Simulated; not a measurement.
## LiCd: all-electron results

```
Li Cd
1.0
     0.00000    3.33242    3.33242
     3.33242    0.00000    3.33242
     3.33242    3.33242    0.00000
Li Cd
2 2
Direct
  0.75000 0.75000 0.75000
  0.50000 0.50000 0.50000
  0.25000 0.25000 0.25000
  0.00000 0.00000 0.00000
```

Atom numbers follow the list: Li1, Li2, Cd3, Cd4.

The cell is the one relaxed in the Materials Project (mp-1437), not relaxed further here; entries there can be hypothetical.

Levels of theory: DFT, PBE, all-electron LAPW, scalar-relativistic; DFT, PBE, PAW with the program's default frozen-core files, scalar-relativistic.

For LAPW: a Γ-centred 11×11×11 k mesh, Fermi–Dirac smearing of 0.05 eV, basis error target 1 meV/atom, no spin polarisation. PAW takes a cutoff of 420 eV at this cell. The runs share mesh, smearing and spin set-up. Values come from LAPW unless marked.

- Pressure at this cell: 1.16 GPa
- Band gap: none: bands cross the Fermi level, a metal
- Density of states at the Fermi level (0.2 eV bin): 1.35 states/eV per cell
- Löwdin charges (with 1.25 e of the cell spilling out of the atomic basis, so their sizes and signs hang on that basis): Li1 0.03, Cd3 0.59 e
- Bader charges (from the PAW run): Li1 +0.83, Cd3 -0.83 e
- Volume per atom: 18.50 Å³

Timing: of two timed runs behind this (inputs of 4 atoms), the shorter needed 25 s of wall time and the longer 26 s, on one thread (processor not recorded). The program was a development build.
